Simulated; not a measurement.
# Hf12H2S: reference runs

How does Hf12H2S come out in PBE? The cell is run as given.

Program: an electronic-structure code. These are calculated values, not measurements. Logs are shortened: lines on timing, memory, paths and dates and some standing lists are left out, and cuts for length are marked.

## (1) The cell of the first run

The cell holds a slab with vacuum, 15 atoms: a = 6.253 Å, b = 6.253 Å, c = 23.105 Å, α = 90.00°, β = 90.00°, γ = 109.47°.

## (2) Single point, PBE

The input, input.yaml:

```yaml
crystal:
  lattice:
    - [6.2527034153, 0.0, 0.0]
    - [-2.0842344718, 5.8951053143, 0.0]
    - [0.0, 0.0, 23.1053109602]
  atoms:
    - { symbol: Hf, position: [0.25, 0.25, 0.3462407415] }
    - { symbol: Hf, position: [0.25, 0.75, 0.3462407415] }
    - { symbol: Hf, position: [0.75, 0.25, 0.3462407415] }
    - { symbol: Hf, position: [0.75, 0.75, 0.3462407415] }
    - { symbol: Hf, position: [0.5, 0.5, 0.4567199073] }
    - { symbol: Hf, position: [0.5, 0.0, 0.4567199073] }
    - { symbol: Hf, position: [0.0, 0.5, 0.4567199073] }
    - { symbol: Hf, position: [0.0, 0.0, 0.4567199073] }
    - { symbol: Hf, position: [0.75, 0.75, 0.5671990731] }
    - { symbol: Hf, position: [0.75, 0.25, 0.5671990731] }
    - { symbol: Hf, position: [0.25, 0.75, 0.5671990731] }
    - { symbol: Hf, position: [0.25, 0.25, 0.5671990731] }
    - { symbol: S, position: [1.0, 0.5, 0.6797273141] }
    - { symbol: H, position: [0.840269417, 0.6140210085, 0.6797273141] }
    - { symbol: H, position: [1.183152612, 0.7054174273, 0.6797273141] }
hamiltonian:
  xc: pbe
  pseudopotentials: { kind: paw }
kpoints:
  mp_grid: { grid: [5, 5, 1] }
scf:
  occupations: { method: fermi_dirac, width: 0.05 }
output:
  forces: true
  eigenvalues: true
efield:
  axis: 3
  dipole_correction: true
  ramp_width: 0.04
```

Potentials or basis: built-in PAW.

On the command line:

```console
dft run input.yaml --threads 4 --pin off --max-ram 11264MiB --backend cpu --events-out ev --progress --plain --runs-dir out
```

Output:

```text
Warning: RAYON_NUM_THREADS=4 ignored (pool sized by the plan → 4); use --threads N
Engine: dft, aarch64-unknown-linux-gnu
Pseudopotentials: kind: paw
[... 83 lines left out ...]
  k-point 1: bands = ["-58.1310", "-58.1186", "-58.1047", "-58.0978", "-58.0913", "-58.0909", "-58.0756", "-58.0587", "-57.6294", "-57.6053", "-57.5969", "-57.5760", "-26.9969", "-26.9750", "-26.9683", "-26.9660", "-26.9463", "-26.9285", "-26.9141", "-26.8688", "-26.8649", "-26.8469", "-26.8174", "-26.8077", "-26.7979", "-26.7780", "-26.7632", "-26.7528", "-26.5634", "-26.5583", "-26.5417", "-26.5354", "-26.5267", "-26.4924", "-26.4783", "-26.4566", "-26.4305", "-26.4288", "-26.4205", "-26.2831", "-26.2043", "-26.1858", "-26.1757", "-26.1434", "-26.0841", "-26.0643", "-26.0326", "-26.0080", "-11.7582", "-8.1380", "-8.1344", "-8.1287", "-8.1230", "-8.1180", "-8.1171", "-8.1144", "-8.1131", "-8.1121", "-8.1114", "-8.1112", "-8.1102", "-8.1085", "-8.1063", "-8.1057", "-8.1035", "-8.1004", "-8.1000", "-8.0960", "-8.0951", "-8.0949", "-8.0941", "-8.0932", "-8.0918", "-8.0907", "-8.0879", "-8.0871", "-8.0864", "-8.0840", "-8.0832", "-8.0813", "-8.0799", "-8.0774", "-8.0762", "-8.0750", "-8.0723", "-8.0712", "-8.0707", "-8.0695", "-8.0686", "-8.0671", "-8.0668", "-8.0646", "-8.0646", "-8.0631", "-8.0575", "-8.0464", "-8.0443", "-8.0440", "-8.0438", "-8.0436", "-8.0411", "-8.0385", "-8.0308", "-8.0181", "-8.0148", "-7.6280", "-7.6227", "-7.6155", "-7.6121", "-7.6105", "-7.6089", "-7.6026", "-7.5989", "-7.5974", "-7.5936", "-7.5909", "-7.5879", "-7.5833", "-7.5820", "-7.5790", "-7.5769", "-7.5751", "-7.5740", "-7.5701", "-7.5652", "-7.5651", "-7.5622", "-7.5609", "-7.5577", "-7.5576", "-7.5564", "-7.5513", "-7.5500", "-4.0820", "-2.6040", "-2.0736", "-1.0378", "-0.1481", "0.6275", "0.7790", "1.1675", "1.2883", "1.4567", "1.4672", "1.9656", "2.0359", "2.0969", "2.1153", "2.3687", "3.1833", "3.3288", "3.4739", "3.6322", "3.6627", "3.6736", "3.6944", "3.7239", "3.7892", "3.9456", "4.0422", "4.0702", "4.1097", "4.1647", "4.2157", "4.4011", "4.4832", "4.4967", "4.7279", "4.9769", "5.0926", "5.2216", "5.2987", "5.4405", "5.6433", "5.9534", "6.1286", "6.3788", "6.5955", "6.7714", "6.8583", "7.1835", "7.2454", "7.3105", "7.4157", "7.4948", "7.5530", "7.6187", "7.6470", "7.6818", "7.7736", "7.8269", "7.9014"]
  k-point 2: bands = ["-58.1287", "-58.1119", "-58.1038", "-58.1013", "-58.0959", "-58.0867", "-58.0806", "-58.0599", "-57.6246", "-57.6099", "-57.5931", "-57.5799", "-26.9690", "-26.9455", "-26.9354", "-26.9347", "-26.8988", "-26.8694", "-26.8581", "-26.8441", "-26.8427", "-26.8144", "-26.8045", "-26.8008", "-26.7973", "-26.7901", "-26.7307", "-26.7262", "-26.6689", "-26.6586", "-26.6315", "-26.6255", "-26.4887", "-26.4838", "-26.4756", "-26.4601", "-26.4592", "-26.4453", "-26.3268", "-26.2472", "-26.1952", "-26.1914", "-26.1871", "-26.1719", "-26.1589", "-26.1496", "-26.0329", "-26.0190", "-11.7571", "-8.1375", "-8.1341", "-8.1272", "-8.1211", "-8.1154", "-8.1139", "-8.1124", "-8.1119", "-8.1118", "-8.1112", "-8.1083", "-8.1057", "-8.1053", "-8.1025", "-8.1023", "-8.1016", "-8.1010", "-8.0992", "-8.0980", "-8.0970", "-8.0948", "-8.0921", "-8.0906", "-8.0887", "-8.0869", "-8.0868", "-8.0863", "-8.0857", "-8.0849", "-8.0833", "-8.0829", "-8.0817", "-8.0789", "-8.0783", "-8.0765", "-8.0739", "-8.0736", "-8.0725", "-8.0715", "-8.0703", "-8.0701", "-8.0665", "-8.0654", "-8.0644", "-8.0607", "-8.0572", "-8.0522", "-8.0507", "-8.0459", "-8.0457", "-8.0452", "-8.0430", "-8.0427", "-8.0393", "-8.0199", "-8.0184", "-7.6247", "-7.6166", "-7.6118", "-7.6113", "-7.6069", "-7.6048", "-7.6022", "-7.5986", "-7.5950", "-7.5926", "-7.5905", "-7.5885", "-7.5856", "-7.5821", "-7.5801", "-7.5770", "-7.5758", "-7.5739", "-7.5715", "-7.5686", "-7.5666", "-7.5664", "-7.5662", "-7.5644", "-7.5600", "-7.5577", "-7.5522", "-7.5508", "-4.0818", "-2.6352", "-1.4011", "-0.7506", "-0.3010", "0.1875", "0.7989", "1.4160", "1.6256", "1.6932", "1.9815", "2.0332", "2.2599", "2.5042", "2.6010", "2.9306", "3.1557", "3.3086", "3.3660", "3.4586", "3.5193", "3.5791", "3.6433", "3.7427", "3.8167", "3.9305", "3.9579", "4.0012", "4.0728", "4.0967", "4.1543", "4.2412", "4.2634", "4.3492", "4.5841", "4.6487", "4.7087", "4.8938", "5.0635", "5.3196", "5.5140", "5.7550", "5.9094", "6.0724", "6.2584", "6.3376", "6.3810", "6.6104", "7.2111", "7.2504", "7.2755", "7.3318", "7.3619", "7.4171", "7.4938", "7.6258", "7.6468", "7.7000", "7.7809"]
  k-point 12: bands = ["-58.1249", "-58.1106", "-58.1099", "-58.1008", "-58.0886", "-58.0881", "-58.0836", "-58.0624", "-57.6242", "-57.6024", "-57.6005", "-57.5806", "-26.9428", "-26.9173", "-26.9053", "-26.8950", "-26.8929", "-26.8640", "-26.8572", "-26.8505", "-26.8362", "-26.8280", "-26.8095", "-26.8046", "-26.7905", "-26.7874", "-26.7131", "-26.6994", "-26.6587", "-26.6465", "-26.6366", "-26.6228", "-26.5361", "-26.5236", "-26.5012", "-26.4946", "-26.4554", "-26.4243", "-26.3333", "-26.2311", "-26.1966", "-26.1839", "-26.1820", "-26.1773", "-26.1707", "-26.1498", "-26.0840", "-26.0533", "-11.7562", "-8.1343", "-8.1291", "-8.1281", "-8.1230", "-8.1177", "-8.1136", "-8.1115", "-8.1110", "-8.1094", "-8.1088", "-8.1086", "-8.1085", "-8.1063", "-8.1033", "-8.1021", "-8.1018", "-8.1003", "-8.0985", "-8.0964", "-8.0953", "-8.0948", "-8.0926", "-8.0910", "-8.0889", "-8.0883", "-8.0854", "-8.0845", "-8.0842", "-8.0840", "-8.0820", "-8.0813", "-8.0788", "-8.0786", "-8.0753", "-8.0740", "-8.0740", "-8.0735", "-8.0717", "-8.0716", "-8.0709", "-8.0701", "-8.0688", "-8.0685", "-8.0682", "-8.0673", "-8.0597", "-8.0496", "-8.0485", "-8.0479", "-8.0461", "-8.0453", "-8.0445", "-8.0442", "-8.0417", "-8.0238", "-8.0237", "-7.6229", "-7.6165", "-7.6108", "-7.6081", "-7.6046", "-7.6024", "-7.5973", "-7.5954", "-7.5941", "-7.5901", "-7.5896", "-7.5873", "-7.5865", "-7.5835", "-7.5834", "-7.5814", "-7.5793", "-7.5771", "-7.5761", "-7.5719", "-7.5692", "-7.5685", "-7.5649", "-7.5633", "-7.5592", "-7.5587", "-7.5522", "-7.5507", "-4.1162", "-2.5865", "-1.4635", "-0.7231", "0.1257", "0.2438", "0.8989", "1.1737", "1.3809", "1.7390", "1.8774", "2.0759", "2.3085", "2.4325", "2.6638", "2.8001", "3.2372", "3.3386", "3.4428", "3.5618", "3.5930", "3.7405", "3.8331", "3.8679", "3.9201", "3.9654", "4.0327", "4.0536", "4.1854", "4.3354", "4.3604", "4.4053", "4.4614", "4.5112", "4.6037", "4.6949", "4.9303", "5.0043", "5.1906", "5.5146", "5.5904", "5.7713", "5.8085", "6.0666", "6.1794", "6.3016", "6.3735", "6.4062", "6.4847", "6.6464", "6.6959", "6.9973", "7.1986", "7.3773", "7.4577", "7.5006", "7.5804", "7.6934", "7.7200"]
```

It took 64 s on 4 threads of Arm Neoverse V1, shared host; peak memory 3.7 GiB.

What came out:

| Property | Result |
| --- | --- |
| Free energy | -189580.4875 eV |
| Largest force | 1.008 eV/Å |
| Band gap on the k mesh | none (metal or under the smearing width) |
| Work function of the upper face | 3.66 eV |
| Work function of the lower face | 4.16 eV |
| Dipole across the slab | 0.101 e·Å |

Forces in eV/Å, atoms in the order of the input:
```
Hf  -0.022  0.010  0.642
Hf   0.004  0.005  0.623
Hf   0.000 -0.006  0.607
Hf   0.027 -0.010  0.648
Hf   0.008 -0.005  0.066
Hf  -0.011  0.021 -0.034
Hf   0.005  0.012  0.182
Hf  -0.012  0.005  0.076
Hf  -0.385  0.206 -0.909
Hf  -0.085 -0.225 -0.303
Hf   0.255  0.219 -0.425
Hf   0.349 -0.277 -0.837
S   -0.569  0.363 -0.306
H    0.408 -0.299  0.138
H    0.029 -0.017 -0.171
```

Levels at points of the mesh, in eV from the Fermi level:
| k point | band 157 | band 158 | band 159 | band 160 | band 161 | band 162 |
| --- | --- | --- | --- | --- | --- | --- |
| (0.00, 0.00, 0.00) | -0.31 | -0.15 | 0.04 | 0.09 | 0.10 | 0.12 |

The run has no spin-orbit coupling, so splittings on Hf are missing.
